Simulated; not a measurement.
The system is Yb3SnO.

```
Yb Sn O
1.0
     4.83683    0.00000    0.00000
     0.00000    4.83683    0.00000
     0.00000    0.00000    4.83683
Yb Sn O
3 1 1
Cartesian
  2.4184 2.4184 0.0000
  2.4184 0.0000 2.4184
  0.0000 2.4184 2.4184
  0.0000 0.0000 0.0000
  2.4184 2.4184 2.4184
```

| Quantity | Value |
| --- | --- |
| Program | unnamed code |
| Task | single point |
| Functional | PBE |
| Potentials or basis | built-in PAW |
| Cutoff | 420 eV (not typed: the program's choice for these potentials) |
| k mesh | 6 × 6 × 6 |
| Occupations | fermi-dirac, width 0.05 eV |
| Spin | collinear spin, ferromagnetic start |
| Starting moments | [1.0, 1.0, 1.0, 0.0, 0.0] μB |

On this cell: pressure -1.4 GPa; largest force zero by symmetry; net moment 0.00 μB per cell; band gap on the k mesh none (metal or under the smearing width).

The same run follows on a disturbed copy (atoms moved at random, drawn with an rms of 0.05 Å):

```
Yb Sn O
1.0
     4.83683    0.00000    0.00000
     0.00000    4.83683    0.00000
     0.00000    0.00000    4.83683
Yb Sn O
3 1 1
Cartesian
  2.4356 2.4413 0.0186
  2.4160 -0.0522 2.4234
  -0.1002 2.4063 2.4469
  -0.0034 -0.0382 0.0042
  2.4361 2.4358 2.3955
```

What does the disturbed cell give?

The energy (extrapolated to zero smearing) moves by +12.0 meV/atom; pressure -1.0 GPa; largest force 0.765 eV/Å; net moment 0.00 μB per cell; band gap on the k mesh none (metal or under the smearing width).

Forces in eV/Å, atoms in the order of the input:
```
Yb  -0.280 -0.224 -0.083
Yb  -0.215  0.385  0.005
Yb   0.754 -0.108 -0.073
Sn  -0.013  0.128  0.007
O   -0.246 -0.180  0.143
```

Stress tensor (GPa, compression positive):
```
-0.77 -0.05  0.01
-0.05 -1.03  0.02
 0.01  0.02 -1.10
```

Caveats: spin-orbit coupling is left out, which moves the levels of the heavy elements; without U or exact exchange the f levels are misplaced, which can close gaps and shift moments and volumes; the starting moments weren't kept.

Cost: of two timed runs behind this (PBE single point; inputs of 5 atoms), the shorter took 22 s of wall time and the longer 5 min, on 2 threads of Intel Xeon at 2.7 GHz. Launch command: `dft run input.yaml --threads 2 --pin off --max-ram 5120MiB --backend cpu --events-out ev --progress --plain --runs-dir out`. The hosts were shared, and the program was a development build.
